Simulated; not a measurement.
**SrO: band structure with r2SCAN**

The system is SrO.

```
Sr O
1.0
     0.00000    2.56630    2.56630
     2.56630    0.00000    2.56630
     2.56630    2.56630    0.00000
Sr O
1 1
Direct
  0.50000 0.50000 0.50000
  0.00000 0.00000 0.00000
```

```yaml
Program: an electronic-structure code
Task: band structure
Functional: r2SCAN
Potentials_or_basis: all-electron LAPW, scalar-relativistic
Cutoff: 217 eV (chosen from the basis error)
Basis_error_allowed: 0.001 eV/atom
k_mesh: 9 × 9 × 9
Occupations: fermi-dirac, width 0.05 eV
Spin: no spin polarisation
```

* Pressure: 1.5 GPa
* Band gap on the k mesh: 3.85 eV, indirect (least direct gap 3.93 eV)
* Band gap along the path: 3.79 eV, indirect (least direct gap 3.86 eV)

Levels at the corners of the path, in eV from the valence-band top:
| point | band 13 | band 14 | band 15 | band 16 | band 17 | band 18 | band 19 | band 20 | band 21 |
| --- | --- | --- | --- | --- | --- | --- | --- | --- | --- |
| Γ | -14.33 | -14.33 | 0.00 | 0.00 | 0.00 | 4.71 | 6.85 | 6.85 | 6.85 |
| X | -14.71 | -14.71 | -0.39 | -0.07 | -0.07 | 3.79 | 8.62 | 11.05 | 11.11 |
| W | -15.01 | -13.90 | -1.10 | -0.39 | -0.39 | 6.60 | 6.60 | 9.43 | 11.86 |
| K | -14.60 | -14.10 | -0.91 | -0.55 | -0.43 | 5.33 | 8.55 | 9.55 | 10.88 |
| Γ | -14.33 | -14.33 | 0.00 | 0.00 | 0.00 | 4.71 | 6.85 | 6.85 | 6.85 |
| L | -14.41 | -13.36 | -2.10 | -1.11 | -1.11 | 7.18 | 9.08 | 9.58 | 9.58 |
| U | -14.60 | -14.10 | -0.91 | -0.55 | -0.43 | 5.33 | 8.55 | 9.55 | 10.88 |
| W | -15.01 | -13.90 | -1.10 | -0.39 | -0.39 | 6.60 | 6.60 | 9.43 | 11.86 |

Wall time 19 s on 1 thread of Arm Neoverse N1, with other jobs on the host, peak memory 0.32 GiB.

r2SCAN opens gaps a little over a GGA but as a rule still falls short of measured ones.
